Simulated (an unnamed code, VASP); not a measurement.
## CuO in VASP and in the unnamed code

File INCAR:

```
SYSTEM = CuO
PREC     = Accurate       ! precision mode
ENCUT    = 520            ! plane-wave cutoff, eV
EDIFF    = 1E-7           ! SCF threshold, eV
ISMEAR   = -1             ! smearing method
SIGMA    = 0.05           ! smearing width, eV
LREAL    = .False.        ! projectors in reciprocal space
LASPH    = .True.         ! aspherical terms in the spheres
NELM     = 80             ! most SCF steps
ALGO     = Normal         ! electronic algorithm
ISIF     = 2              ! what is computed and relaxed
LWAVE    = .False.        ! write WAVECAR
LCHARG   = .False.        ! write CHGCAR
GGA      = PE             ! functional
NBANDS   = 25             ! bands
```

File KPOINTS:

```
regular mesh
0
Gamma
  3 3 2
  0 0 0
```

POSCAR

```
CuO
1.0
    1.9909680000     -2.1535500000      0.0000000000
    1.9909680000      2.1535500000      0.0000000000
    0.0000000000      0.0000000000      5.1559280000
Cu O
2 2
Direct
    0.5000000000      0.0000000000      0.0000000000
    0.0000000000      0.5000000000      0.5000000000
    0.5000000000      0.5000000000      0.2500000000
    0.5000000000      0.5000000000      0.7500000000
```

File input.yaml:

```yaml
crystal:
  lattice:
    - [1.990968, -2.15355, 0.0]
    - [1.990968, 2.15355, 0.0]
    - [0.0, 0.0, 5.155928]
  atoms:
    - { symbol: Cu, position: [0.5, 0.0, 0.0] }
    - { symbol: Cu, position: [0.0, 0.5, 0.5] }
    - { symbol: O, position: [0.5, 0.5, 0.25] }
    - { symbol: O, position: [0.5, 0.5, 0.75] }
hamiltonian:
  xc: pbe
  pseudopotentials: { kind: paw }
kpoints:
  mp_grid: { grid: [3, 3, 2] }
scf:
  occupations: { method: fermi_dirac, width: 0.05 }
output:
  forces: true
  stress: true
  eigenvalues: true
  write_density: true
  write_potential: true
  elf: true
  volumetric_format: npy
```

Measurements of this composition are mostly on another form, of space group No. 15.

Alike in both runs: task single point; functional PBE; k mesh 3 × 3 × 2; occupations fermi-dirac, width 0.05 eV; no spin polarisation.

```csv
,VASP,unnamed code
version,VASP 6.6.1,unnamed code
potentials or method,"VASP PAW PBE potentials, release 64 (Cu, O)",unnamed-code PAW
plane-wave cutoff (eV),520,420
valence electrons in the cell,34,50
```

The unnamed code gave:

* gap on the k mesh at the Fermi level (eV): none
* pressure (GPa): 0.4
* largest component of the traceless stress (GPa): 1.55

Question: Which values does VASP return?

Answer: gap on the k mesh at the Fermi level (eV): none; pressure (GPa): 1.1; largest component of the traceless stress (GPa): 1.32.

A gap of «none» marks a metal or a gap that the smearing closes. The functional is the same, so the differences come from potentials, cutoffs and numerics. The two sets of potentials don't hold the same shells in valence.

Caveats: the k mesh is coarse (spacing up to 0.72 Å⁻¹), so the values aren't converged; the run has no spin polarisation; semilocal functionals often make such compounds metallic where correlation or magnetic order opens a gap, which also shifts bond lengths; the pressure holds a Pulay correction of +0.6 GPa for the finite cutoff (unnamed code).

Time and hardware:

- unnamed code: 0.71 s of wall time on 2 threads of an Arm Neoverse V1, started by `dft run input.yaml --threads 2 --pin off --max-ram 5632MiB --backend cpu --events-out ev --progress --plain --runs-dir out`.

Each time is that of a single run on a shared host, so it is rough. A time includes anything else that the run computed. The unnamed code was a development build.
